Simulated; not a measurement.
# MnGa4: relaxed-ion elastic tensor

Level of theory: DFT PBE, scalar-relativistic, plane waves, PAW. Settings: 420 eV plane-wave cutoff, Γ-centred 10×10×10 mesh, Gaussian smearing of 0.20 eV. Collinear spin, site moments 0.7, 0.0, 0.0, 0.0, 0.0 μB.

The cell, relaxed at this level:
```yaml
crystal:
  lattice:
    - [-2.79885, 2.79885, 2.79885]
    - [2.79885, -2.79885, 2.79885]
    - [2.79885, 2.79885, -2.79885]
  atoms:
    - { symbol: Mn, position: [0.00000, 0.00000, 0.00000] }
    - { symbol: Ga, position: [0.00000, 0.00000, 0.50000] }
    - { symbol: Ga, position: [0.00000, 0.50000, 0.00000] }
    - { symbol: Ga, position: [0.50000, 0.00000, 0.00000] }
    - { symbol: Ga, position: [0.50000, 0.50000, 0.50000] }
```

It was relaxed at this level from a Materials Project cell. In a metal, frequencies and elastic constants depend on the k mesh and the smearing, soft modes and shear constants most.

(1) Give the relaxed-ion elastic constants (GPa, Voigt order xx yy zz yz xz xy, on the Cartesian axes of the cell above).

(2) Is the crystal stable against homogeneous strain?

(3) And the moduli of a polycrystal (Hill averages)?

Answers

(1)
```
163.0  54.1  54.1   0.0   0.0   0.0
 54.1 163.0  54.1   0.0   0.0   0.0
 54.1  54.1 163.0   0.0   0.0   0.0
  0.0   0.0   0.0  65.8   0.0   0.0
  0.0   0.0   0.0   0.0  65.8   0.0
  0.0   0.0   0.0   0.0   0.0  65.8
```

(2) Yes: the least eigenvalue of the tensor is 65.8 GPa.

(3) B = 90 GPa, G = 61 GPa, E = 149 GPa, ν = 0.22.

The PBE elastic-constant run behind this (5 atoms in its input) took 94 s (wall time) on one thread of AMD EPYC 9R45 (Zen 5), with a peak memory of 1.2 GiB. The command was `dft run input.yaml --threads 1 --pin off --max-ram 2560MiB --backend cpu --events-out ev --progress --plain --runs-dir out`. The host was shared, so the time is rough. The program was a development build.
